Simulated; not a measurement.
# TaO2 (P4_2/mnm), an elastic constant from a strain scan

Theory: DFT PBEsol, scalar-relativistic, plane waves, PAW. The runs took a 420 eV cutoff, a Γ-centred 10×10×16 mesh and Gaussian smearing (0.15 eV). Spin–orbit coupling is left out, which matters for the heavy elements here. No spin polarisation. Energies are free energies at this smearing, counted from the undisturbed cell; pressure is positive in compression.

The starting cell (relaxed at this level; it needn't be the usual structure):

```
Ta O
1.0
     4.95094    0.00000    0.00000
     0.00000    4.95094    0.00000
     0.00000    0.00000    2.85082
Ta O
2 4
Cartesian
  0.0000 0.0000 1.4254
  2.4755 2.4755 0.0000
  3.5322 1.4188 1.4254
  1.4188 3.5322 1.4254
  1.0567 1.0567 0.0000
  3.8942 3.8942 0.0000
```

The cell is strained by ε times the Voigt pattern (0, 0, 0, 1, 0, 0) (xx, yy, zz, yz, xz, xy; engineering shear) with fractional coordinates fixed. The cell holds 6 atoms in V0 = 69.88 Å³. The stress column is τ = (1/V0) dE/dε, got from the stress tensor σ (compression positive) at each point as −det(1 + εP) σ : P(1 + εP)⁻¹, with P the pattern as a tensor.

| ε | ΔE (meV/atom) | τ (GPa) |
| --- | --- | --- |
| -0.0525 | 16.925 | -8.879 |
| -0.0450 | 12.432 | -7.606 |
| -0.0375 | 8.630 | -6.335 |
| -0.0300 | 5.526 | -5.066 |
| -0.0225 | 3.106 | -3.798 |
| -0.0150 | 1.383 | -2.532 |
| -0.0075 | 0.348 | -1.266 |
| 0.0000 | 0.000 | 0.000 |
| 0.0075 | 0.348 | 1.266 |
| 0.0150 | 1.383 | 2.532 |
| 0.0225 | 3.106 | 3.798 |
| 0.0300 | 5.526 | 5.066 |
| 0.0375 | 8.630 | 6.335 |
| 0.0450 | 12.432 | 7.606 |
| 0.0525 | 16.925 | 8.879 |
| 0.0600 | ? | ? |

Problem. Which combination of elastic constants does this scan measure, and how large is it?

Solution. For small ε, τ = τ0 + Kε with K = pᵀCp, which for this pattern is C44 in the Cartesian frame shown. The parabola through τ at ε = -0.0075, 0 and 0.0075 has slope K = 169 GPa at zero. The energies per cell, E = NΔE, of the same two points give K = 2[E(ε₊)/ε₊ − E(ε₋)/ε₋]/[(ε₊ − ε₋)V0] = 170 GPa, in agreement. These are clamped-ion values.

Problem. Predict the withheld row at ε = 0.0600 from the harmonic law, and compare.

Solution. ΔE = V0(τ0 ε + Kε²/2)/N = 22.080 meV/atom and τ = 10.12 GPa. The calculation gives 22.116 meV/atom and 10.15 GPa, a miss of 0.2 % of the harmonic energy, so the harmonic law still holds here.

Forces appear on the atoms along this scan, and letting them relax would lower the energy and soften the response. No gap shows at this level, though a semilocal functional can close a small gap that the real compound has; without a gap these slopes depend on the k mesh and the smearing.

Cost: 9 of the runs behind this (PBEsol single point; inputs of 6 atoms) took 2.8 to 23 s of wall time each (median 23 s), on 1 to 2 threads of AMD EPYC 9R45 (Zen 5) or Intel Xeon 6975P-C (Granite Rapids). Launch command of the longest: `dft run input.yaml --threads 1 --pin off --max-ram 2560MiB --backend cpu --events-out ev --progress --plain --runs-dir out`. The hosts were shared, so the times are rough. The program was a development build.
